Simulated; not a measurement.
## Levels at Γ against strain in CaF2

```yaml
crystal:
  lattice:
    - [0.00000, 2.73125, 2.73125]
    - [2.73125, 0.00000, 2.73125]
    - [2.73125, 2.73125, 0.00000]
  atoms:
    - { symbol: Ca, position: [0.00000, 0.00000, 0.00000] }
    - { symbol: F, position: [0.25000, 0.25000, 0.25000] }
    - { symbol: F, position: [0.75000, 0.75000, 0.75000] }
```

Atoms are numbered in the order listed.

The geometry is COD entry 5000222, unchecked; take it as a test cell.

Computed with DFT, LDA, all-electron LAPW, scalar-relativistic.

Sampling and basis: a Γ-centred 10×10×10 k mesh, Fermi–Dirac smearing of 0.03 eV, basis error target 0.5 meV/atom, no spin polarisation.

The strain is applied along the Cartesian axes of the cell as listed (the other components stay zero). Fractional coordinates are held (clamped ions).

The valence-band top of this crystal doesn't lie at Γ but 0.26 eV above the top filled level there.

Only quantities that a quadratic follows smoothly over the whole series are listed; rougher ones are left out.

| εzz | direct gap at Γ, from the mean of the top three filled levels (eV) | singlet less doublet of the top filled triplet at Γ (eV) |
| --- | --- | --- |
| -0.0200 | 7.283 | 0.145 |
| 0.0000 | 7.171 | 0.000 |
| 0.0100 | 7.109 | -0.068 |
| 0.0200 | 7.044 | -0.134 |

Problem. Fit the series and give the slopes at zero strain.

Solution. Least-squares fits y = p0 + p1 x + p2 x² to the rows give direct gap at Γ, from the mean of the top three filled levels (eV): p1 = -5.98, p2 = -18; singlet less doublet of the top filled triplet at Γ (eV): p1 = -6.97, p2 = 13. Without spin–orbit coupling the singlet lies 3b(εzz − εxx) above the doublet in the usual convention, so the shear deformation potential is b = -2.32 eV.

Problem. One run, at εzz = -0.0100, is withheld. Predict its row.

Solution. The fits give 7.229, 0.071; the run gave 7.229, 0.071.

Time and hardware: 5 timed runs behind this (inputs of 3 atoms) took 19 to 31 s of wall time each (median 29 s), on one thread of Arm Neoverse V1 or Arm Neoverse V2. Launch command: `dft run input.yaml --threads 1 --pin off --max-ram 4096MiB --backend cpu --events-out ev --progress --plain --runs-dir out`. The hosts were shared with other jobs. The program was a development build.
